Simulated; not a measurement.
# InGaP2: computed properties

Level of theory: DFT PBE, scalar-relativistic, plane waves, PAW.

Settings: cutoff 420 eV, Γ-centred mesh 12×12×12 on the computed 4-atom cell, Gaussian smearing of 0.02 eV; no spin polarisation.

The structure is relaxed at this level of theory with its symmetry kept. Whether it is the stable form of this composition wasn't checked.

```
In Ga P
1.0
     2.02667    1.17010    6.64533
    -2.02667    1.17010    6.64533
     0.00000   -2.34019    6.64533
In Ga P
1 1 2
Direct
  0.50053 0.50053 0.50053
  0.00022 0.00022 0.00022
  0.11949 0.11949 0.11949
  0.62976 0.62976 0.62976
```

```
Space group                                                                                                                                                                                                                         : R3m (No. 160)
Volume per atom                                                                                                                                                                                                                     : 23.64 Å³
Formation energy from the elements' standard states (uncorrected)                                                                                                                                                                   : -0.302 eV/atom
Kohn–Sham band gap                                                                                                                                                                                                                  : 0.53 eV, direct at Γ
Löwdin character of the top 1 eV of the valence band                                                                                                                                                                                : P 3p 79 %, In 5p 12 %
Löwdin character of the lowest 1 eV of the conduction band                                                                                                                                                                          : Ga 4s 26 %, P 3s 22 %, P 3p 20 %, Ga 4p 18 %, unprojected 5 %
Electron masses at the edge by Cartesian direction of the computed cell, whose vectors are (2.027, 1.170, 6.645), (-2.027, 1.170, 6.645), (0.000, -2.340, 6.645) Å (m_e; degenerate bands sorted by energy; no spin-orbit coupling) : x: 0.059; y: 0.059; z: 0.086
Hole masses at the edge by Cartesian direction of the computed cell, whose vectors are (2.027, 1.170, 6.645), (-2.027, 1.170, 6.645), (0.000, -2.340, 6.645) Å (m_e; degenerate bands sorted by energy; no spin-orbit coupling)     : x: 0.63, 0.055; y: 0.63, 0.055; z: 1.1, 1.1
Bader charges (e)                                                                                                                                                                                                                   : In (1 in the cell) 0.87, Ga (1 in the cell) 0.84, P (1 in the cell) -0.88, P (1 in the cell) -0.83
```

Timing: 5 of the runs behind this needed 5.6 s to 3 min of wall time each (median 28 s), on one thread of AMD EPYC 7R43 (Zen 3), where recorded. Of these: PBE single point, 3 min. Launch command of the longest: `dft run input.yaml --threads 1 --pin off --max-ram 2560MiB --backend cpu --events-out ev --progress --plain --runs-dir out`. Some hosts were shared, and the program was a development build.
